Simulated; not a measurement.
**What DFT gives for SiO2**

```
Si O
1.0
     3.32549    4.03135    0.00000
     3.32549   -4.03135    0.00000
     0.94222    0.00000   -5.34536
Si O
4 8
Cartesian
  3.7966 -3.7128 -2.6727
  3.3255 3.7128 0.0000
  4.2038 -0.6926 -3.1233
  3.7327 0.6926 -0.4507
  5.3337 0.6489 -0.1529
  5.8048 -0.6489 -2.8256
  1.0396 0.1124 -1.1653
  1.5107 -0.1124 -3.8380
  3.9756 -0.3018 -4.7054
  3.5045 0.3018 -2.0327
  3.4978 -2.1403 -2.8825
  3.0267 2.1403 -0.2099
```

Single point with r2SCAN, no spin polarisation. Cutoff 500 eV, PAW datasets, 5×5×5 Γ-centred k mesh, gaussian filling (width 0.018 eV).

Question: Which orbitals make up the band edges?

Answer: Within 0.7 eV of the edges, the states project mainly on O p (97 %) below the gap and on Si s (49 %) and O s (22 %) above it.

Question: Is the cell too large or too small?

Answer: The pressure is -1.0 GPa (compression positive), so with the atoms held at these fractions the cell would first shrink; the forces are large, so a full relaxation may end otherwise. The principal stresses -2.2, -1.7, 0.7 GPa differ, so its shape would change too.

Question: What is the formation energy?

Answer: -2.92 eV an atom against the elements' usual phases (free molecules for gases, crystals otherwise, with no correction for O₂ or N₂), so it is bound against them; other compounds may still compete. Relaxing would lower it.

Question: Which atom feels the largest force, and which way?

Answer: The largest is on O9 (and as large on other atoms): 0.89 eV/Å, components (0.69, -0.11, 0.56). It makes 99° with the line to a nearest neighbour, Si4 at 1.63 Å.

Question: What is the band gap?

Answer: The gap is 6.29 eV, indirect (the least direct gap found is 6.40 eV).

Origin: a database entry at a rescaled volume.

Time and hardware: the run behind this (12 atoms in its input) took 44 s of wall time on one thread (processor not recorded). The program was a development build.
